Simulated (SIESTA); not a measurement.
The system is SnS.

```xyz
4
Lattice="2.0740 -5.7400 0.0000 2.0740 5.7400 0.0000 0.0000 0.0000 4.1770" Properties=species:S:1:pos:R:3 pbc="T T T"
Sn    2.0740    4.3624    3.1327
Sn    2.0740   -4.3624    1.0442
S     2.0740    1.7335    3.1327
S     2.0740   -1.7335    1.0442
```

Measurements of this composition are mostly on another form, of space group No. 62.

Base run:

```yaml
Program: SIESTA 5.4.2
Functional: vdW-DF-cx
Potentials_or_basis: PseudoDojo 0.4 standard (PBE files)
Basis: DZP (energy shift 0.003 Ry; two zetas on semicore shells)
Grid_cutoff: 500 Ry
Energy_shift: 0.003 Ry
k_mesh: 7 × 7 × 7
Occupations: fermi-dirac, width 0.05 eV
Spin: no spin polarisation
```

Its results: band gap on the k mesh 0.82 eV, indirect (least direct gap 0.96 eV); pressure -2.2 GPa; largest force 0.194 eV/Å.

**Question.** The run is repeated on the same cell with these changes: functional from vdW-DF-cx to LDA; potentials or basis from PseudoDojo 0.4 standard (PBE files) to PseudoDojo 0.4 standard (LDA files). What comes out?

**Answer.** Band gap on the k mesh 0.78 eV, indirect (least direct gap 0.93 eV); pressure -4.7 GPa; largest force 0.371 eV/Å.

Caveats: spin-orbit coupling is left out, which moves the levels of the heavy elements; the mesh misses the band edges, which the band path finds closer together; the cell was measured hot, at 905 K; the basis of atomic orbitals isn't converged, which shifts pressures, moduli and gaps; the potentials were made for another functional, which shifts forces and pressure (some runs).

Wall time of the runs with 4 atoms in the input: vdW-DF-cx band structure, 2.7 min on one thread of Intel Xeon Platinum 8488C (Sapphire Rapids); LDA band structure, 2.7 min on one thread of AMD EPYC 7R43 (Zen 3). Launch command: `siesta SnS.fdf > SnS.out 2>&1`. The times give a sense of scale, and aren't a controlled comparison. The hosts were shared with other jobs, which can slow a run.
